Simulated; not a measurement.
Method: DFT PBE, scalar-relativistic, plane waves, PAW.

Levels along Γ–X–U | K–Γ–L–W–X, in eV from the Fermi level, sorted by energy at each point. Points in fractions of the primitive reciprocal vectors: Γ (0.000 0.000 0.000), X (0.500 0.000 0.500), U (0.625 0.250 0.625), K (0.375 0.375 0.750), L (0.500 0.500 0.500), W (0.500 0.250 0.750).
| point | k (1/Å, with 2π) | band 12 | band 13 | band 14 | band 15 | band 16 | band 17 | band 18 |
| --- | --- | --- | --- | --- | --- | --- | --- | --- |
| Γ | 0.000 | -2.46 | -1.51 | -1.51 | -1.51 | 5.18 | 5.18 | 5.18 |
| - | 0.143 | -3.05 | -1.60 | -1.60 | -0.78 | 4.22 | 5.02 | 5.02 |
| - | 0.285 | -3.79 | -1.85 | -1.85 | 0.18 | 2.86 | 4.61 | 5.00 |
| - | 0.428 | -4.38 | -2.18 | -2.18 | -0.05 | 2.89 | 4.04 | 5.20 |
| - | 0.571 | -4.77 | -2.50 | -2.50 | -1.30 | 3.57 | 4.21 | 5.57 |
| - | 0.714 | -4.96 | -2.77 | -2.77 | -2.54 | 3.24 | 5.73 | 6.02 |
| - | 0.856 | -4.94 | -3.50 | -2.95 | -2.95 | 3.04 | 6.42 | 6.42 |
| X | 0.999 | -4.84 | -3.93 | -3.01 | -3.01 | 2.97 | 6.58 | 6.58 |
| - | 1.049 | -4.83 | -4.03 | -3.00 | -2.91 | 3.00 | 6.51 | 6.54 |
| - | 1.100 | -4.81 | -4.25 | -2.97 | -2.69 | 3.10 | 6.32 | 6.43 |
| - | 1.150 | -4.76 | -4.50 | -2.92 | -2.43 | 3.25 | 6.04 | 6.26 |
| - | 1.201 | -4.76 | -4.71 | -2.85 | -2.16 | 3.44 | 5.70 | 6.05 |
| - | 1.251 | -5.01 | -4.63 | -2.76 | -1.89 | 3.67 | 5.34 | 5.84 |
| - | 1.302 | -5.24 | -4.54 | -2.65 | -1.62 | 3.89 | 4.97 | 5.69 |
| U | 1.352 | -5.44 | -4.43 | -2.52 | -1.36 | 4.02 | 4.60 | 5.65 |
| K | 1.352 | -5.44 | -4.43 | -2.52 | -1.36 | 4.02 | 4.60 | 5.65 |
| - | 1.504 | -5.83 | -4.03 | -2.07 | -0.58 | 3.58 | 3.62 | 5.80 |
| - | 1.655 | -5.87 | -3.53 | -1.58 | 0.22 | 2.80 | 2.81 | 5.16 |
| - | 1.806 | -5.54 | -2.97 | -1.21 | 1.00 | 2.08 | 2.46 | 4.68 |
| - | 1.958 | -4.93 | -2.41 | -1.14 | 0.90 | 2.37 | 2.75 | 4.46 |
| - | 2.109 | -4.10 | -1.93 | -1.29 | 0.09 | 3.41 | 3.55 | 4.53 |
| - | 2.260 | -3.15 | -1.62 | -1.45 | -0.83 | 4.50 | 4.56 | 4.88 |
| Γ | 2.412 | -2.46 | -1.51 | -1.51 | -1.51 | 5.18 | 5.18 | 5.18 |
| - | 2.535 | -2.99 | -1.51 | -1.51 | -1.03 | 4.74 | 4.83 | 4.83 |
| - | 2.659 | -3.82 | -1.49 | -1.49 | -0.35 | 4.05 | 4.18 | 4.18 |
| - | 2.783 | -4.65 | -1.46 | -1.46 | 0.22 | 3.39 | 3.50 | 3.50 |
| - | 2.906 | -5.40 | -1.41 | -1.41 | 0.63 | 2.82 | 2.91 | 2.91 |
| - | 3.030 | -6.03 | -1.36 | -1.36 | 0.91 | 2.35 | 2.45 | 2.45 |
| - | 3.153 | -6.45 | -1.31 | -1.31 | 1.10 | 2.02 | 2.15 | 2.15 |
| L | 3.277 | -6.61 | -1.30 | -1.30 | 1.19 | 1.88 | 2.05 | 2.05 |
| - | 3.378 | -6.57 | -1.57 | -1.38 | 1.18 | 1.42 | 2.20 | 2.88 |
| - | 3.479 | -6.46 | -2.15 | -1.67 | 0.64 | 1.73 | 2.77 | 3.84 |
| - | 3.580 | -6.28 | -2.76 | -2.15 | 0.34 | 1.94 | 3.64 | 4.74 |
| - | 3.680 | -6.03 | -3.30 | -2.74 | 0.24 | 2.15 | 4.54 | 5.35 |
| - | 3.781 | -5.73 | -3.72 | -3.34 | 0.22 | 2.35 | 5.17 | 5.46 |
| - | 3.882 | -5.41 | -3.99 | -3.84 | 0.23 | 2.51 | 5.32 | 5.36 |
| W | 3.983 | -5.24 | -4.08 | -4.08 | 0.23 | 2.57 | 5.31 | 5.31 |
| - | 4.055 | -5.20 | -4.27 | -3.88 | -0.01 | 2.84 | 4.80 | 5.82 |
| - | 4.126 | -5.10 | -4.43 | -3.67 | -0.54 | 3.47 | 4.31 | 6.32 |
| - | 4.197 | -4.93 | -4.58 | -3.47 | -1.15 | 3.87 | 4.23 | 6.76 |
| - | 4.269 | -4.69 | -4.69 | -3.29 | -1.75 | 3.50 | 5.02 | 6.81 |
| - | 4.340 | -4.77 | -4.41 | -3.14 | -2.31 | 3.21 | 5.76 | 6.68 |
| - | 4.411 | -4.82 | -4.10 | -3.04 | -2.78 | 3.03 | 6.35 | 6.61 |
| X | 4.483 | -4.84 | -3.93 | -3.01 | -3.01 | 2.97 | 6.58 | 6.58 |

The cell has space group Fm-3m, 2 atoms and 29 electrons in the valence of the PAW potentials, and holds 2 elements, among them Te; it is relaxed at this level.

Cutoff 420 eV, k mesh 16×16×16. No spin polarisation.

**Question.** Which material gives these bands?

**Answer.** InTe, conventional cell a = 6.290 Å (cubic). Other compounds weren't ruled out.

Spin-orbit coupling is left out, which matters for the bands of heavy elements.

It was relaxed from a cell as deposited in COD.

Wall-clock times with 2 atoms in the input, where recorded: PBE single point, 33 s; PBE cell relaxation, 35 s. They ran on one thread of Arm Neoverse V2. Launch command: `dft run input.yaml --threads 1 --pin off --max-ram 2560MiB --backend cpu --events-out ev --progress --plain --runs-dir out`. Each time covers all that its run computed. The hosts were shared with other jobs. The program was a development build.
